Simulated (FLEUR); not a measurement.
# V: equation of state with PBEsol

The system is V.

```
V
1.0
    -1.51435    1.51435    1.51435
     1.51435   -1.51435    1.51435
     1.51435    1.51435   -1.51435
V
1
Cartesian
  0.0000 0.0000 0.0000
```

| Property | Result |
| --- | --- |
| Program | FLEUR MaX-R8.1 (later development tree) |
| Task | equation of state |
| Functional | PBEsol |
| Potentials or basis | all-electron |
| Basis | FLAPW |
| Kmax | 4.36 1/bohr |
| k mesh | 12 × 12 × 12 |
| Occupations | fermi-dirac, width 0.05 eV |
| Spin | collinear spin, program default start |
| Gmax | 13.5 1/bohr |
| Muffin-tin radii | V 2.25 bohr |
| lmax | V 9 |
| lnonsphr | V 9 |
| Local orbitals a species | V 5 |

```yaml
Equilibrium_volume: "12.94 Å³/atom (rough: see the caveat)"
Bulk_modulus: 194 GPa (rough)
```

Energy against volume, from the lowest point:
```tsv
volume (Å³/atom)	energy (meV/atom)
13.058	0.00
13.336	6.33
13.613	18.98
13.891	37.23
14.169	60.65
14.447	88.69
14.725	120.94
```

Caveat: the minimum lies near or beyond the end of the volumes run.
